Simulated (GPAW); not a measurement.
# Ge2Mo (I4/mmm) in GPAW: settings compared

One crystal, Ge2Mo, is run at these levels: PBEsol, LDA; tasks: band structure, equation of state.

Program: GPAW 26.7.0. These are calculated values, not measurements. Logs are shortened: lines on timing, memory, paths and dates and some standing lists are left out, and cuts for length are marked. The log counts tension as positive stress, the text compression.

### Step 1. Starting point

Symmetry: I4/mmm, No. 139, tetragonal system. The conventional cell has a = 3.320 Å, b = 3.320 Å, c = 8.186 Å, α = 90.00°, β = 90.00°, γ = 90.00°. Mo (site symmetry 4/mmm) has 10 Ge at 2.70 to 2.77 Å as nearest neighbours. Ge (site symmetry 4mm) has 5 Ge at 2.65 to 2.76 Å and 5 Mo at 2.70 to 2.77 Å as nearest neighbours.

The cell comes from a database or a generator and needn't be the stable form of this composition.

### Step 2. Band structure, PBEsol

File run.py:

```python
from ase import Atoms
from ase.dft.bandgap import bandgap
from ase.io import write
from ase.units import GPa
from gpaw import GPAW, PW, setup_paths

setup_paths.insert(0, '.')

atoms = Atoms(['Mo', 'Ge', 'Ge'],
              cell=[[-1.6600964644, 1.6600964644, 4.0931896642],
                    [1.6600964644, -1.6600964644, 4.0931896642],
                    [1.6600964644, 1.6600964644, -4.0931896642]],
              scaled_positions=[[0.0, 0.0, 0.0],
                                [0.33832571, 0.33832571, 0.0],
                                [0.66167429, 0.66167429, 0.0]],
              pbc=True)

calc = GPAW(mode=PW(600),
            xc='PBEsol',
            kpts={'size': (7, 7, 7), 'gamma': True},
            occupations={'name': 'fermi-dirac', 'width': 0.05},
            nbands=23,
            convergence={'density': 1e-05, 'energy': 1e-05},
            maxiter=150,
            txt='gpaw.txt')
atoms.calc = calc
energy = atoms.get_potential_energy()
forces = atoms.get_forces()
stress = atoms.get_stress()
calc.write('gs.gpw')
write('result.traj', atoms)
print(f'Energy: {energy:.6f} eV')
print('Forces (eV/A):')
print(forces.round(4))
print('Stress (GPa):', (stress / GPa).round(3))
print('Fermi level:', round(calc.get_fermi_level(), 4), 'eV')
print(f'Gap: {bandgap(calc)[0]:.4f} eV, direct: {bandgap(calc, direct=True)[0]:.4f} eV')

path = atoms.cell.bandpath('GXYSGZS1NPY1Z,XP', npoints=100, eps=1e-4)
bs_calc = calc.fixed_density(kpts=path, symmetry='off', nbands=35,
                             convergence={'bands': 'CBM+6.0', 'eigenstates': 1e-6}, txt='bands.txt')
bs = bs_calc.band_structure()
bs.write('bs.json')
print(f'Gap on the path: {bandgap(bs_calc)[0]:.4f} eV')
```

Potentials or basis: PAW data sets generated in the run's folder for this functional, pw.

On the command line:

```console
gpaw-setup -f PBEsol Ge Mo
OMP_NUM_THREADS=1 python run.py
```

gpaw.txt:

```text
__  _  _
 | _ |_)|_||  |
 |__||  | ||/\| - 26.7.0

Input parameters:
  mode=PW(ecut=600.0),
  convergence={'density': 1e-05, 'energy': 1e-05},
  kpts=MonkhorstPack(size=(7, 7, 7), gamma=True),
  maxiter=150,
  nbands=23,
  occupations=Occupations(name='fermi-dirac', width=0.05),
  xc=XC(name='PBEsol')

Diagonalizing LCAO Hamiltonian
Converting LCAO to pw mode

       Ge

       Ge

       Mo

Atoms  # Å, Bohr magnetons
|   | symbol |         x |        y |        z |    initial magnetic moments |
|---|--------|-----------|----------|----------|-----------------------------|
| 0 |     Mo |  0.000000 | 0.000000 | 0.000000 | ( 0.0000,  0.0000,  0.0000) |
| 1 |     Ge | -0.000000 | 0.000000 | 2.769663 | ( 0.0000,  0.0000,  0.0000) |
| 2 |     Ge | -0.000000 | 0.000000 | 5.416717 | ( 0.0000,  0.0000,  0.0000) |

Unit cell  # Å
| periodic |         x |         y |         z |  lengths |     angles |
|----------|-----------|-----------|-----------|----------|------------|
|      yes | -1.660096 |  1.660096 |  4.093190 | 4.718691 | 138.803514 |
|      yes |  1.660096 | -1.660096 |  4.093190 | 4.718691 | 138.803514 |
|      yes |  1.660096 |  1.660096 | -4.093190 | 4.718691 |  59.674581 |

Number of symmetries: 16
Symmetry operations  # r_c * U_cc + t_c -> r_c
|    | kind |            matrix            |
|----|------|------------------------------|
|  0 |  σ   |  1, 1, 1,  0, 0,-1,  0,-1, 0 |
|  1 |  C4  |  1, 1, 1,  0, 0,-1, -1, 0, 0 |
|  2 |  E   |  1, 0, 0,  0, 1, 0,  0, 0, 1 |
|  3 |  σ   |  1, 0, 0,  0, 1, 0, -1,-1,-1 |
|  4 |  σ   |  0, 1, 0,  1, 0, 0,  0, 0, 1 |
|  5 |  C2  |  0, 1, 0,  1, 0, 0, -1,-1,-1 |
|  6 |  C2  |  0, 0, 1, -1,-1,-1,  1, 0, 0 |
|  7 |  S4  |  0, 0, 1, -1,-1,-1,  0, 1, 0 |
|  8 |  C4  |  0, 0,-1,  1, 1, 1,  0,-1, 0 |
|  9 |  σ   |  0, 0,-1,  1, 1, 1, -1, 0, 0 |
| 10 |  σ   |  0,-1, 0, -1, 0, 0,  1, 1, 1 |
| 11 |  C2  |  0,-1, 0, -1, 0, 0,  0, 0,-1 |
| 12 |  C2  | -1, 0, 0,  0,-1, 0,  1, 1, 1 |
| 13 |  i   | -1, 0, 0,  0,-1, 0,  0, 0,-1 |
| 14 |  S4  | -1,-1,-1,  0, 0, 1,  1, 0, 0 |
| 15 |  C2  | -1,-1,-1,  0, 0, 1,  0, 1, 0 |

BZ-sampling:
  Number of BZ points: 343
  Number of IBZ points: 40

  Monkhorst-Pack size: [7, 7, 7]
  Monkhorst-Pack shift: [0, 0, 0]

K-points  # in reciprocal-cell coordinates
|     |                                coordinates |     weight |
|-----|--------------------------------------------|------------|
|   0 | (  0.00000000,   0.00000000,   0.00000000) | 0.00291545 |
|   1 | (  0.14285714,  -0.14285714,   0.00000000) | 0.01166181 |
|   2 | (  0.14285714,  -0.14285714,   0.14285714) | 0.01166181 |
|   3 | (  0.14285714,   0.00000000,   0.00000000) | 0.02332362 |
|   4 | (  0.14285714,   0.14285714,  -0.14285714) | 0.00583090 |
|   5 | (  0.28571429,  -0.28571429,   0.00000000) | 0.01166181 |
|   6 | (  0.28571429,  -0.28571429,   0.14285714) | 0.02332362 |
|   7 | (  0.28571429,  -0.28571429,   0.28571429) | 0.01166181 |
|   8 | (  0.28571429,  -0.14285714,   0.00000000) | 0.04664723 |
|   9 | (  0.28571429,  -0.14285714,   0.14285714) | 0.02332362 |
| ... |                                            |            |
|  39 | (  0.42857143,   0.42857143,   0.42857143) | 0.02332362 |

Plane wave coefficients: 1533
Cutoff: 600.0 eV

Spin-components: 1 (collinear spins)
Bands:           23
Projectors:      16
Spin-degeneracy: 2
Datatype:        complex128

Parallelization:
  kpt:    1
  domain: 1
  band:   1

Density:
  Valence electrons: 22.0
  Components: 1
  Grid points: [27 27 27]
  Charge: 0.0  # |e|

Potential:
  Grid points: [27 27 27]

species:
  Mo:
    name:    Molybdenum
    Z:       42.0
    valence: 14
    core:    28
    charge:  0.0  # [|e|]
    compensation charges:
      type: gauss
      rc: 0.38  # [Å]
      lmax: 2
    cutoffs:
      filter: 2.16  # [Å]
      core: 1.42  # [Å]
    projectors
    | kind |    occ | energy [eV] | rcut [Å] |
    |------|--------|-------------|----------|
    |   4s |  2.000 |     -64.262 |    1.238 |
    |   5s |  1.000 |      -4.116 |    1.238 |
    |   4p |  6.000 |     -38.461 |    1.296 |
    |   5p |  0.000 |      -1.012 |    1.296 |
    |   4d |  5.000 |      -3.770 |    1.296 |
    |    d |        |      23.442 |    1.296 |

    Using partial waves for Mo as LCAO basis

  Ge:
    name:    Germanium
    Z:       32.0
    valence: 4
    core:    28
    charge:  0.0  # [|e|]
    compensation charges:
      type: gauss
      rc: 0.32  # [Å]
      lmax: 2
    cutoffs:
      filter: 1.77  # [Å]
      core: 3.42  # [Å]
    projectors
    | kind |    occ | energy [eV] | rcut [Å] |
    |------|--------|-------------|----------|
    |   4s |  2.000 |     -11.738 |    1.005 |
    |   4p |  2.000 |      -3.898 |    1.005 |
    |    s |        |      15.473 |    1.005 |
    |    p |        |      23.314 |    1.005 |
    |    d |        |       0.000 |    1.005 |

    Using partial waves for Ge as LCAO basis

Reference energy: -224186.231110  # eV

eigensolver:
[... 26 lines left out ...]
convergence criteria:
- Maximum integral of absolute [dens]ity change: 1e-05 electrons / valence electron
- Maximum [total energy] change in last 3 cyles: 1e-05 eV / valence electron
- Maximum integral of absolute [eigenst]ate change: 4e-08 eV^2 / valence electron
maximum number of iterations: 150

SCF iterations
|iter     | |      energy | eigst |  dens |
|---------|-|-------------|-------|-------|
|iter:   1| |  -23.677349 | +0.28 |       |
|iter:   2| |  -23.369659 | -1.93 | -1.00 |
|iter:   3| |  -22.765777 | -1.53 | -1.05 |
|iter:   4| |  -22.727577 | -2.83 | -1.46 |
|iter:   5| |  -22.717338 | -2.99 | -1.75 |
|iter:   6| |  -22.716898 | -4.46 | -2.36 |
|iter:   7| |  -22.716923 | -5.71 | -3.03 |
|iter:   8| |  -22.716919c| -7.19 | -3.93 |
|iter:   9| |  -22.716919c| -7.64c| -4.55 |
|iter:  10| |  -22.716919c| -8.79c| -5.71c|

Converged in 10 steps
Energy contributions relative to reference atoms: (reference = -224186.231110)

Energy contributions:
  Kinetic:          12.534386
  Coulomb:         -12.468325
  Zero:             -0.288323
  External:          0.000000
  Xc:              -22.492549
  Entropy:          -0.004214
  Spinorbit:         0.000000
  ----------------------------
  Free energy:     -22.719026
  Extrapolated:    -22.716919

dipole moment: (-17.012476, -17.012476, 11.421932)  # |e|*Ang

Fermi level: 11.670
Eigenvalues  # (at kpt = [0.000, 0.000, 0.000])
| band index |      eig [eV] | occ [0-2] |
|------------|---------------|-----------|
|          0 |       -49.118 |     2.000 |
|        ... |               |           |
|          2 |       -23.255 |     2.000 |
|          3 |       -23.255 |     2.000 |
|          4 |        -1.862 |     2.000 |
|          5 |         5.750 |     2.000 |
|          6 |         7.022 |     2.000 |
|          7 |         9.046 |     2.000 |
[... 8 lines left out ...]
|         16 |        16.546 |     0.000 |
|         17 |        16.762 |     0.000 |
|        ... |               |           |
|         22 |        28.851 |     0.000 |

No gap
No difference between direct/indirect transitions

Forces  # eV/Ang
|        x |        y |        z |
|----------|----------|----------|
|  0.00000 |  0.00000 |  0.00000 |  # Mo   0
| -0.00000 | -0.00000 | -0.04677 |  # Ge   1
|  0.00000 |  0.00000 |  0.04677 |  # Ge   2

Stress tensor  # eV/Ang^3
|         x |         y |         z |
|-----------|-----------|-----------|
|  0.020010 | -0.000000 | -0.000000 |
| -0.000000 |  0.020010 | -0.000000 |
| -0.000000 | -0.000000 |  0.006877 |

# Writing to gs.gpw (mode='')
```

It took 98 s on 1 thread of Arm Neoverse V2, shared host; peak memory 0.34 GiB.

Results:

```
Free energy             : -22.7190 eV
Pressure                : -2.5 GPa
Largest force           : 0.047 eV/Å
Band gap along the path : none (metal or under the smearing width)
```

Forces on the atoms (eV/Å):
```
Mo   0.000  0.000  0.000
Ge   0.000  0.000 -0.047
Ge   0.000  0.000  0.047
```

Levels at the corners of the path, in eV from the Fermi level:
| point | band 8 | band 9 | band 10 | band 11 | band 12 | band 13 | band 14 | band 15 |
| --- | --- | --- | --- | --- | --- | --- | --- | --- |
| Γ | -2.62 | -2.31 | -2.31 | 0.40 | 2.79 | 3.57 | 3.61 | 3.61 |
| X | -5.27 | -3.97 | -2.67 | -1.10 | 1.82 | 2.05 | 3.12 | 3.29 |
| Y | -4.07 | -4.00 | -2.55 | -1.63 | 1.52 | 1.90 | 1.94 | 4.78 |
| S | -2.42 | -2.23 | -2.10 | -0.09 | 1.32 | 3.41 | 3.68 | 4.31 |
| Γ | -2.62 | -2.31 | -2.31 | 0.40 | 2.79 | 3.57 | 3.61 | 3.61 |
| Z | -1.54 | -0.51 | -0.51 | -0.39 | -0.39 | 0.43 | 3.02 | 4.36 |
| S1 | -2.42 | -2.23 | -2.10 | -0.09 | 1.32 | 3.41 | 3.68 | 4.31 |
| N | -4.37 | -2.27 | -2.15 | -0.15 | 1.78 | 2.78 | 3.53 | 3.79 |
| P | -5.68 | -2.66 | -1.88 | -1.88 | -0.17 | 1.82 | 3.89 | 4.34 |
| Y1 | -4.07 | -4.00 | -2.55 | -1.63 | 1.52 | 1.90 | 1.94 | 4.78 |
| Z | -1.54 | -0.51 | -0.51 | -0.39 | -0.39 | 0.43 | 3.02 | 4.36 |
| X | -5.27 | -3.97 | -2.67 | -1.10 | 1.82 | 2.05 | 3.12 | 3.29 |
| P | -5.68 | -2.66 | -1.88 | -1.88 | -0.17 | 1.82 | 3.89 | 4.34 |

Caveat: the k mesh is coarse (spacing up to 0.38 Å⁻¹), so the values aren't converged.

(Continued in part 2 of 2.)
